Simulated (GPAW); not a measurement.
# SrFeO3 (Pm-3m) in GPAW: convergence with convergence criteria

Aim: find how far convergence criteria must go before the results for SrFeO3 settle, at PBE. This setting moves, with any that are tied to it; all else stays.

Everything below comes from runs of GPAW 26.7.0. Logs are shortened: lines on timing, memory, paths and dates and some standing lists are left out, and cuts for length are marked. The log counts tension as positive stress, the text compression.

## Step 1: The structure

The structure is cubic, space group Pm-3m (No. 221). Conventional cell: a = 3.829 Å, b = 3.829 Å, c = 3.829 Å, α = 90.00°, β = 90.00°, γ = 90.00°. Around Sr (site symmetry m-3m) lie 12 O at 2.71 Å. Around Fe (site symmetry m-3m) lie 6 O at 1.91 Å. Around O (site symmetry 4/mmm) lie 2 Fe at 1.91 Å.

The cell is a database's computed one.

## Step 2: With convergence criteria density=0.001 energy=0.01 eigenstates=0.0001

Input file run.py:

```python
from ase import Atoms
from ase.dft.bandgap import bandgap
from ase.io import write
from ase.units import GPa
from gpaw import GPAW, PW

atoms = Atoms(['Sr', 'Fe', 'O', 'O', 'O'],
              cell=[[3.8288137933, 0.0, 0.0],
                    [0.0, 3.8288137933, 0.0],
                    [0.0, 0.0, 3.8288137933]],
              scaled_positions=[[0.0, 0.0, 0.0],
                                [0.5, 0.5, 0.5],
                                [0.5, 0.5, 0.0],
                                [0.5, 0.0, 0.5],
                                [0.0, 0.5, 0.5]],
              pbc=True)
atoms.set_initial_magnetic_moments([0.0, 3.0, 0.0, 0.0, 0.0])

calc = GPAW(mode=PW(800),
            xc='PBE',
            kpts={'size': (5, 5, 5), 'gamma': True},
            occupations={'name': 'fermi-dirac', 'width': 0.05},
            nbands=33,
            convergence={'density': 0.001, 'energy': 0.01, 'eigenstates': 0.0001},
            maxiter=100,
            txt='gpaw.txt')
atoms.calc = calc
energy = atoms.get_potential_energy()
forces = atoms.get_forces()
stress = atoms.get_stress()
calc.write('gs.gpw')
write('result.traj', atoms)
print(f'Energy: {energy:.6f} eV')
print('Forces (eV/A):')
print(forces.round(4))
print('Stress (GPa):', (stress / GPa).round(3))
print('Moments:', calc.get_magnetic_moments().round(3))
print('Fermi level:', round(calc.get_fermi_level(), 4), 'eV')
print(f'Gap: {bandgap(calc)[0]:.4f} eV, direct: {bandgap(calc, direct=True)[0]:.4f} eV')
```

Potentials or basis: GPAW PAW data sets (gpaw-data 1.2.1), pw.

Run with:

```sh
$ OMP_NUM_THREADS=1 python run.py
```

It took 33 s on 1 thread of Arm Neoverse V1, shared host; peak memory 0.2 GiB.

What came out:

```
Free energy            : -36.1413 eV
Pressure               : 2.4 GPa
Band gap on the k mesh : none (metal or under the smearing width)
Net moment             : 3.10 μB per cell
Site moments           : Sr +0.01; Fe +2.62; O +0.08 μB
```

## Step 3: With convergence criteria default

run.py: that of step 2 with these lines changed.

```diff
@@ -23,3 +23,2 @@
             nbands=33,
-            convergence={'density': 0.001, 'energy': 0.01, 'eigenstates': 0.0001},
             maxiter=100,
```

Potentials or basis: GPAW PAW data sets (gpaw-data 1.2.1), pw.

Run with:

```sh
$ OMP_NUM_THREADS=1 python run.py
```

It took 39 s on 1 thread of Arm Neoverse V1, shared host; peak memory 0.21 GiB.

Results (log left out):

- Free energy: -36.1413 eV
- Pressure: 2.4 GPa
- Band gap on the k mesh: none (metal or under the smearing width)
- Net moment: 3.10 μB per cell
- Site moments: Sr +0.01; Fe +2.62; O +0.08 μB

## Step 4: With convergence criteria density=1e-05 energy=1e-05

run.py: that of step 3 with these lines changed.

```diff
@@ -23,2 +23,3 @@
             nbands=33,
+            convergence={'density': 1e-05, 'energy': 1e-05},
             maxiter=100,
```

Run with:

```sh
$ OMP_NUM_THREADS=1 python run.py
```

Wall time 42 s (1 thread of Arm Neoverse V1, shared host); peak memory 0.21 GiB.

The run converged. Its results:

```
Free energy            : -36.1413 eV
Pressure               : 2.4 GPa
Band gap on the k mesh : none (metal or under the smearing width)
Net moment             : 3.10 μB per cell
Site moments           : Sr +0.01; Fe +2.62; O +0.08 μB
```

## Step 5: With convergence criteria density=1e-05 forces=0.0001

run.py: that of step 4 with these lines changed.

```diff
@@ -23,3 +23,3 @@
             nbands=33,
-            convergence={'density': 1e-05, 'energy': 1e-05},
+            convergence={'density': 1e-05, 'forces': 0.0001},
             maxiter=100,
```

Run with:

```sh
$ OMP_NUM_THREADS=1 python run.py
```

It took 43 s on 1 thread of Arm Neoverse V1, shared host; peak memory 0.21 GiB.

It converged, with:

* Free energy: -36.1413 eV
* Pressure: 2.4 GPa
* Band gap on the k mesh: none (metal or under the smearing width)
* Net moment: 3.10 μB per cell
* Site moments: Sr +0.01; Fe +2.62; O +0.08 μB

## Step 6: With convergence criteria density=1e-06 energy=1e-06 eigenstates=1e-10

run.py: that of step 5 with these lines changed.

```diff
@@ -23,3 +23,3 @@
             nbands=33,
-            convergence={'density': 1e-05, 'forces': 0.0001},
+            convergence={'density': 1e-06, 'energy': 1e-06, 'eigenstates': 1e-10},
             maxiter=100,
```

Potentials or basis: GPAW PAW data sets (gpaw-data 1.2.1), pw.

Run with:

```sh
$ OMP_NUM_THREADS=1 python run.py
```

gpaw.txt:

```text
__  _  _
 | _ |_)|_||  |
 |__||  | ||/\| - 26.7.0

Input parameters:
  mode=PW(ecut=800.0),
  convergence={'density': 1e-06, 'energy': 1e-06, 'eigenstates': 1e-10},
  kpts=MonkhorstPack(size=(5, 5, 5), gamma=True),
  maxiter=100,
  nbands=33,
  occupations=Occupations(name='fermi-dirac', width=0.05),
  xc=XC(name='PBE')

Diagonalizing LCAO Hamiltonian
Converting LCAO to pw mode
   .--------.
  /|        |
 * |        |
 | |        |
 |O|   Fe   |
 | .-O------.
 |/    O   /
 Sr-------*

Atoms  # Å, Bohr magnetons
|   | symbol |        x |        y |        z |    initial magnetic moments |
|---|--------|----------|----------|----------|-----------------------------|
| 0 |     Sr | 0.000000 | 0.000000 | 0.000000 | ( 0.0000,  0.0000,  0.0000) |
| 1 |     Fe | 1.914407 | 1.914407 | 1.914407 | ( 0.0000,  0.0000,  3.0000) |
| 2 |      O | 1.914407 | 1.914407 | 0.000000 | ( 0.0000,  0.0000,  0.0000) |
| 3 |      O | 1.914407 | 0.000000 | 1.914407 | ( 0.0000,  0.0000,  0.0000) |
| 4 |      O | 0.000000 | 1.914407 | 1.914407 | ( 0.0000,  0.0000,  0.0000) |

Unit cell  # Å
| periodic |        x |        y |        z |  lengths |    angles |
|----------|----------|----------|----------|----------|-----------|
|      yes | 3.828814 | 0.000000 | 0.000000 | 3.828814 | 90.000000 |
|      yes | 0.000000 | 3.828814 | 0.000000 | 3.828814 | 90.000000 |
|      yes | 0.000000 | 0.000000 | 3.828814 | 3.828814 | 90.000000 |

Number of symmetries: 48
Symmetry operations  # r_c * U_cc + t_c -> r_c
|    | kind |            matrix            |
|----|------|------------------------------|
|  0 |  E   |  1, 0, 0,  0, 1, 0,  0, 0, 1 |
|  1 |  σ   |  1, 0, 0,  0, 1, 0,  0, 0,-1 |
|  2 |  σ   |  1, 0, 0,  0, 0, 1,  0, 1, 0 |
|  3 |  C4  |  1, 0, 0,  0, 0, 1,  0,-1, 0 |
|  4 |  C4  |  1, 0, 0,  0, 0,-1,  0, 1, 0 |
|  5 |  σ   |  1, 0, 0,  0, 0,-1,  0,-1, 0 |
|  6 |  σ   |  1, 0, 0,  0,-1, 0,  0, 0, 1 |
|  7 |  C2  |  1, 0, 0,  0,-1, 0,  0, 0,-1 |
|  8 |  σ   |  0, 1, 0,  1, 0, 0,  0, 0, 1 |
|  9 |  C2  |  0, 1, 0,  1, 0, 0,  0, 0,-1 |
| 10 |  C3  |  0, 1, 0,  0, 0, 1,  1, 0, 0 |
| 11 |  S6  |  0, 1, 0,  0, 0, 1, -1, 0, 0 |
| 12 |  S6  |  0, 1, 0,  0, 0,-1,  1, 0, 0 |
| 13 |  C3  |  0, 1, 0,  0, 0,-1, -1, 0, 0 |
| 14 |  C4  |  0, 1, 0, -1, 0, 0,  0, 0, 1 |
| 15 |  S4  |  0, 1, 0, -1, 0, 0,  0, 0,-1 |
| 16 |  C3  |  0, 0, 1,  1, 0, 0,  0, 1, 0 |
| 17 |  S6  |  0, 0, 1,  1, 0, 0,  0,-1, 0 |
| 18 |  σ   |  0, 0, 1,  0, 1, 0,  1, 0, 0 |
| 19 |  C4  |  0, 0, 1,  0, 1, 0, -1, 0, 0 |
| 20 |  C2  |  0, 0, 1,  0,-1, 0,  1, 0, 0 |
| 21 |  S4  |  0, 0, 1,  0,-1, 0, -1, 0, 0 |
| 22 |  S6  |  0, 0, 1, -1, 0, 0,  0, 1, 0 |
| 23 |  C3  |  0, 0, 1, -1, 0, 0,  0,-1, 0 |
| 24 |  S6  |  0, 0,-1,  1, 0, 0,  0, 1, 0 |
| 25 |  C3  |  0, 0,-1,  1, 0, 0,  0,-1, 0 |
| 26 |  C4  |  0, 0,-1,  0, 1, 0,  1, 0, 0 |
| 27 |  σ   |  0, 0,-1,  0, 1, 0, -1, 0, 0 |
| 28 |  S4  |  0, 0,-1,  0,-1, 0,  1, 0, 0 |
| 29 |  C2  |  0, 0,-1,  0,-1, 0, -1, 0, 0 |
| 30 |  C3  |  0, 0,-1, -1, 0, 0,  0, 1, 0 |
| 31 |  S6  |  0, 0,-1, -1, 0, 0,  0,-1, 0 |
| 32 |  C4  |  0,-1, 0,  1, 0, 0,  0, 0, 1 |
| 33 |  S4  |  0,-1, 0,  1, 0, 0,  0, 0,-1 |
| 34 |  S6  |  0,-1, 0,  0, 0, 1,  1, 0, 0 |
| 35 |  C3  |  0,-1, 0,  0, 0, 1, -1, 0, 0 |
| 36 |  C3  |  0,-1, 0,  0, 0,-1,  1, 0, 0 |
| 37 |  S6  |  0,-1, 0,  0, 0,-1, -1, 0, 0 |
| 38 |  σ   |  0,-1, 0, -1, 0, 0,  0, 0, 1 |
| 39 |  C2  |  0,-1, 0, -1, 0, 0,  0, 0,-1 |
| 40 |  σ   | -1, 0, 0,  0, 1, 0,  0, 0, 1 |
| 41 |  C2  | -1, 0, 0,  0, 1, 0,  0, 0,-1 |
| 42 |  C2  | -1, 0, 0,  0, 0, 1,  0, 1, 0 |
| 43 |  S4  | -1, 0, 0,  0, 0, 1,  0,-1, 0 |
| 44 |  S4  | -1, 0, 0,  0, 0,-1,  0, 1, 0 |
| 45 |  C2  | -1, 0, 0,  0, 0,-1,  0,-1, 0 |
| 46 |  C2  | -1, 0, 0,  0,-1, 0,  0, 0, 1 |
| 47 |  i   | -1, 0, 0,  0,-1, 0,  0, 0,-1 |

BZ-sampling:
  Number of BZ points: 125
  Number of IBZ points: 10

  Monkhorst-Pack size: [5, 5, 5]
  Monkhorst-Pack shift: [0, 0, 0]

K-points  # in reciprocal-cell coordinates
|   |                                coordinates |     weight |
|---|--------------------------------------------|------------|
| 0 | (  0.00000000,   0.00000000,   0.00000000) | 0.00800000 |
| 1 | (  0.20000000,   0.00000000,   0.00000000) | 0.04800000 |
| 2 | (  0.20000000,   0.20000000,   0.00000000) | 0.09600000 |
| 3 | (  0.20000000,   0.20000000,   0.20000000) | 0.06400000 |
| 4 | (  0.40000000,   0.00000000,   0.00000000) | 0.04800000 |
| 5 | (  0.40000000,   0.20000000,   0.00000000) | 0.19200000 |
| 6 | (  0.40000000,   0.20000000,   0.20000000) | 0.19200000 |
| 7 | (  0.40000000,   0.40000000,   0.00000000) | 0.09600000 |
| 8 | (  0.40000000,   0.40000000,   0.20000000) | 0.19200000 |
| 9 | (  0.40000000,   0.40000000,   0.40000000) | 0.06400000 |

Plane wave coefficients: 2911
Cutoff: 800.0 eV

Spin-components: 2 (collinear spins)
Bands:           33
Projectors:      26
Spin-degeneracy: 1
Datatype:        complex128

Parallelization:
  kpt:    1
  domain: 1
  band:   1

Density:
  Valence electrons: 36.0
  Components: 2
  Grid points: [25 25 25]
  Charge: 0.0  # |e|

Potential:
  Grid points: [25 25 25]

species:
  Sr:
    name:    Strontium
    Z:       38.0
    valence: 10
    core:    28
    charge:  0.0  # [|e|]
    compensation charges:
      type: gauss
      rc: 0.40  # [Å]
      lmax: 2
    cutoffs:
      filter: 2.39  # [Å]
      core: 1.85  # [Å]
    projectors
    | kind |    occ | energy [eV] | rcut [Å] |
    |------|--------|-------------|----------|
    |   4s |  2.000 |     -40.883 |    1.291 |
    |   5s |  2.000 |      -3.525 |    1.291 |
    |   4p |  6.000 |     -22.826 |    1.291 |
    |    p |        |       4.386 |    1.291 |
    |    d |        |       0.000 |    1.254 |

    Using partial waves for Sr as LCAO basis

  Fe:
    name:    Iron
    Z:       26.0
    valence: 8
    core:    18
    charge:  0.0  # [|e|]
    compensation charges:
      type: gauss
      rc: 0.33  # [Å]
      lmax: 2
    cutoffs:
      filter: 2.06  # [Å]
      core: 2.67  # [Å]
    projectors
    | kind |    occ | energy [eV] | rcut [Å] |
    |------|--------|-------------|----------|
    |   4s |  2.000 |      -5.291 |    1.164 |
    |   4p |  0.000 |      -1.326 |    1.058 |
    |   3d |  6.000 |      -7.505 |    1.058 |
    |    s |        |      21.920 |    1.164 |
    |    p |        |      25.885 |    1.058 |
    |    d |        |      19.706 |    1.058 |

    Using partial waves for Fe as LCAO basis

  O:
    name:    Oxygen
    Z:       8.0
    valence: 6
    core:    2
    charge:  0.0  # [|e|]
    compensation charges:
      type: gauss
      rc: 0.21  # [Å]
      lmax: 2
    cutoffs:
      filter: 1.17  # [Å]
      core: 0.83  # [Å]
    projectors
    | kind |    occ | energy [eV] | rcut [Å] |
    |------|--------|-------------|----------|
    |   2s |  2.000 |     -23.961 |    0.688 |
    |   2p |  4.000 |      -9.029 |    0.598 |
    |    s |        |       3.251 |    0.688 |
    |    p |        |      18.182 |    0.598 |
    |    d |        |       0.000 |    0.619 |

    Using partial waves for O as LCAO basis

Reference energy: -127238.781511  # eV

eigensolver:
  PPCG
  Converge bands: occupied
  niter=2

density mixing:
  MSR1-Mixer
  Pratt-step length: 0.05
  Maximum mixing coefficient: 0.75
  Old densities: 10
  SVD Regularization: 0.005
  Good broyden scale: 1.0
  Trust region scale: 1.0
  Backstep threshold: 4.0
  History deletion threshold: 6.0
  Fourier metric: weight=20.0, sigma=0.015

occupation numbers:
  Fermi-Dirac:
    width: 0.0500  # eV

poisson solver:
  ecut: 6400.0  # eV

xc functional:
  name: PBE with 2 nearest neighbor stencil

convergence criteria:
- Maximum integral of absolute [dens]ity change: 1e-06 electrons / valence electron
- Maximum [total energy] change in last 3 cyles: 1e-06 eV / valence electron
- Maximum integral of absolute [eigenst]ate change: 1e-10 eV^2 / valence electron
maximum number of iterations: 100

SCF iterations
|iter     | |      energy | eigst |  dens |  magmom |
|---------|-|-------------|-------|-------|---------|
|iter:   1| |  -40.329489 | +0.25 |       |  +3.0067|
|iter:   2| |  -38.399658 | -1.68 | -0.78 |  +3.0442|
|iter:   3| |  -36.603414 | -1.02 | -0.85 |  +3.2725|
|iter:   4| |  -36.176770 | -1.77 | -1.04 |  +3.2321|
|iter:   5| |  -36.093554 | -2.49 | -1.34 |  +3.2263|
|iter:   6| |  -36.133026 | -2.97 | -1.59 |  +3.1156|
|iter:   7| |  -36.130879 | -4.26 | -2.18 |  +3.1110|
|iter:   8| |  -36.131236 | -4.65 | -2.54 |  +3.0971|
|iter:   9| |  -36.131246 | -6.51 | -3.35 |  +3.0957|
|iter:  10| |  -36.131245c| -7.03 | -3.72 |  +3.0961|
|iter:  11| |  -36.131245c| -8.06 | -4.39 |  +3.0963|
|iter:  12| |  -36.131245c| -9.38 | -4.96 |  +3.0963|
|iter:  13| |  -36.131245c|-10.40c| -5.60 |  +3.0963|
|iter:  14| |  -36.131245c|-10.32c| -6.03c|  +3.0963|

Converged in 14 steps
Energy contributions relative to reference atoms: (reference = -127238.781511)

Energy contributions:
  Kinetic:          28.675025
  Coulomb:         -27.642320
  Zero:              0.561764
  External:          0.000000
  Xc:              -37.715655
  Entropy:          -0.020119
  Spinorbit:         0.000000
  ----------------------------
  Free energy:     -36.141304
  Extrapolated:    -36.131245

dipole moment: (-25.763637, -25.763637, -25.763637)  # |e|*Ang

Total magnetic moment: (0.000000, 0.000000, 3.096323)

Local magnetic moments
|        x |        y |        z |
|----------|----------|----------|
| 0.000000 | 0.000000 | 0.009350 |  # Sr   0
| 0.000000 | 0.000000 | 2.615972 |  # Fe   1
| 0.000000 | 0.000000 | 0.084260 |  # O    2
| 0.000000 | 0.000000 | 0.084260 |  # O    3
| 0.000000 | 0.000000 | 0.084260 |  # O    4

Fermi level: 7.354
Eigenvalues  # (at kpt = [0.000, 0.000, 0.000])
| band index |      eig [eV] | occ [0-1] |      eig [eV] | occ [0-1] |
|------------|---------------|-----------|---------------|-----------|
|          0 |       -25.771 |     1.000 |       -25.761 |     1.000 |
|        ... |               |           |               |           |
|         12 |         3.680 |     1.000 |         5.476 |     1.000 |
|         13 |         5.148 |     1.000 |         6.129 |     1.000 |
|         14 |         5.148 |     1.000 |         6.129 |     1.000 |
|         15 |         5.148 |     1.000 |         6.129 |     1.000 |
|         16 |         5.192 |     1.000 |         6.482 |     1.000 |
|         17 |         5.192 |     1.000 |         6.482 |     1.000 |
[... 8 lines left out ...]
|         26 |        14.966 |     0.000 |        15.099 |     0.000 |
|         27 |        18.048 |     0.000 |        18.927 |     0.000 |
|        ... |               |           |               |           |
|         32 |        26.597 |     0.000 |        27.069 |     0.000 |

No gap
No difference between direct/indirect transitions

Forces  # eV/Ang
|        x |        y |        z |
|----------|----------|----------|
|  0.00000 | -0.00000 |  0.00000 |  # Sr   0
|  0.00000 |  0.00000 | -0.00000 |  # Fe   1
|  0.00000 |  0.00000 | -0.00000 |  # O    2
| -0.00000 | -0.00000 |  0.00000 |  # O    3
| -0.00000 | -0.00000 | -0.00000 |  # O    4

Stress tensor  # eV/Ang^3
|         x |         y |         z |
|-----------|-----------|-----------|
| -0.014802 |  0.000000 |  0.000000 |
|  0.000000 | -0.014802 |  0.000000 |
|  0.000000 |  0.000000 | -0.014802 |

# Writing to gs.gpw (mode='')
```

Wall time 46 s (1 thread of Arm Neoverse V1, shared host); peak memory 0.21 GiB.

What came out:

| Quantity | Value |
| --- | --- |
| Free energy | -36.1413 eV |
| Pressure | 2.4 GPa |
| Band gap on the k mesh | none (metal or under the smearing width) |
| Net moment | 3.10 μB per cell |
| Site moments | Sr +0.01; Fe +2.62; O +0.08 μB |

## Step 7: Result

```tsv
convergence criteria	energy less the tightest run, at zero smearing (meV/atom)	SCF cycles	CPU time (s)	peak memory (GiB)
density=0.001 energy=0.01 eigenstates=0.0001	0.00	9	33	0.2
default	0.00	11	39	0.21
density=1e-05 energy=1e-05	0.00	13	42	0.21
density=1e-05 forces=0.0001	0.00	14	43	0.21
density=1e-06 energy=1e-06 eigenstates=1e-10	0.00	14	46	0.21
```

Against the tightest run, the energy stays within 1 meV/atom from density=0.001 energy=0.01 eigenstates=0.0001 on. The tightest run that finished is the yardstick and may itself not be fully converged.

Caveats: a cell with one magnetic atom can't hold antiferromagnetic order, which such compounds often take; semilocal functionals often make such compounds metallic where correlation or magnetic order opens a gap, which also shifts bond lengths.
